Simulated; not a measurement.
Level of theory: DFT PBE, scalar-relativistic, plane waves, PAW. Settings: cutoff 420 eV, Γ-centred meshes spaced at most about 0.3 Å⁻¹, and about 0.25 Å⁻¹ or finer for metals (2π included), Gaussian smearing. Collinear spin in cells that started with moments and kept them past the coarse steps, no spin elsewhere.

Temperature and zero-point effects are left out.

Two forms of CoPd₃ were relaxed alike.

A. (site moments Co 2.3; Pd 0.3 (×3) μB)

```xyz
4
Lattice="0.0000 3.0873 3.0873 3.0873 0.0000 3.0873 3.0873 3.0873 0.0000" Properties=species:S:1:pos:R:3 pbc="T T T"
Co    3.0873    3.0873    3.0873
Pd    0.0000    0.0000    0.0000
Pd    1.5437    1.5437    1.5437
Pd    4.6310    4.6310    4.6310
```

B. (site moments Co 2.1; Pd 0.4 (×3) μB)

```xyz
4
Lattice="3.8649 0.0000 0.0000 0.0000 3.8649 0.0000 0.0000 0.0000 3.8649" Properties=species:S:1:pos:R:3 pbc="T T T"
Co    0.0000    0.0000    0.0000
Pd    0.0000    1.9325    1.9325
Pd    1.9325    0.0000    1.9325
Pd    1.9325    1.9325    0.0000
```

Question: Which would you expect to be lower, and how large is the difference?

Answer: B is lower, by 73 meV/atom. A has the BiF3 (D0_3) type, space group Fm-3m (No. 225), 14.7 Å³/atom and no gap on its mesh; B has the Cu3Au (L1_2) type, space group Pm-3m (No. 221), 14.4 Å³/atom and no gap. Counting all near atoms (those within 1.25 times the shortest distance at each site; a plus sign parts nearer from farther groups), A has Co 8+6, Pd 8+6 and B has Co 12, Pd 12. Even the lower one lies +0.05 eV/atom against the reference forms of the elements (uncorrected), so neither is stable at this level. Origin: A was invented; B is a Materials Project cell, relaxed.

Another magnetic order may lie lower. Cells relaxed within their symmetry can be saddle points.

Of two of the runs behind this (PBE cell relaxation; inputs of 4 atoms), the shorter needed 2.7 min of wall time and the longer 4.4 min, on one thread of Arm Neoverse N1. Launch command: `dft run input.yaml --threads 1 --pin off --max-ram 2560MiB --backend cpu --events-out ev --progress --plain --runs-dir out`. The hosts were shared, so the times are rough. The program was a development build.
